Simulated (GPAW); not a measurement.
Runs of GPAW 26.7.0 on H2W4S9. All rows change the cell; the cell of one of them follows. The cell holds a slab with vacuum, 15 atoms: a = 6.316 Å, b = 6.316 Å, c = 23.157 Å, α = 90.00°, β = 90.00°, γ = 120.00°. 

| task | level | potentials or basis | cell | k mesh | slab atoms | molecule moment | series job | gap on the mesh (eV) | largest force (eV/Å) | work function (eV) |
| --- | --- | --- | --- | --- | --- | --- | --- | --- | --- | --- |
| single point | PBEsol | PAW data sets generated in the run's folder for this functional, pw | H2S (upright) over a hollow site of the (0 0 1) slab of WS2, cut from the database cell, not relaxed | 5 × 5 × 1 | - | - | - | 2.16 | 1.47 | 4.78 |
| adsorb | PBE+D3(BJ) | GPAW PAW data sets (gpaw-data 1.2.1), pw | H2S (upright) over a hollow site of the (0 0 1) slab of WS2, cut from the database cell, not relaxed | 4 × 4 × 1 | 12 | 0 | - | 2.17 | (a) | 4.60 |
| adsorb | PBE+D4 | GPAW PAW data sets (gpaw-data 1.2.1), pw | H2S (upright) over a hollow site of the (0 0 1) slab of WS2, cut from the database cell, not relaxed | 4 × 4 × 1 | 12 | 0 | - | 2.17 | 1.62 | 4.60 |
| adsorb | PBE | GPAW PAW data sets (gpaw-data 1.2.1), pw | H2S (upright) over a hollow site of the (0 0 1) slab of WS2, cut from the database cell, not relaxed | 4 × 4 × 1 | 12 | 0 | - | 2.17 | (b) | 4.60 |
| adsorb | PBE+D3 | GPAW PAW data sets (gpaw-data 1.2.1), pw | H2S (upright) over a hollow site of the (0 0 1) slab of WS2, cut from the database cell, not relaxed | 4 × 4 × 1 | 12 | 0 | - | 2.17 | 1.64 | 4.60 |

Alike in all rows: no spin polarisation; cutoff (eV) 450; smearing fermi-dirac 0.05 eV.

Question: Estimate the missing entries.

Answer: (a) 1.63; (b) 1.66.

Caveats: the Fermi level lies in a gap; these data sets are soft for forces on short bonds; spin-orbit coupling is left out, which moves the levels of the heavy elements.

A k mesh can miss the band edges, and the runs leave out spin-orbit coupling on W.

Timing: 5 timed runs behind this took 6 to 12 min of wall time each (median 12 min), on one thread of Intel Xeon 6975P-C (Granite Rapids) or Intel Xeon Platinum 8259CL (Skylake/Cascade Lake). Among them: PBEsol single point, 6 min. The hosts were shared, so the times are rough.
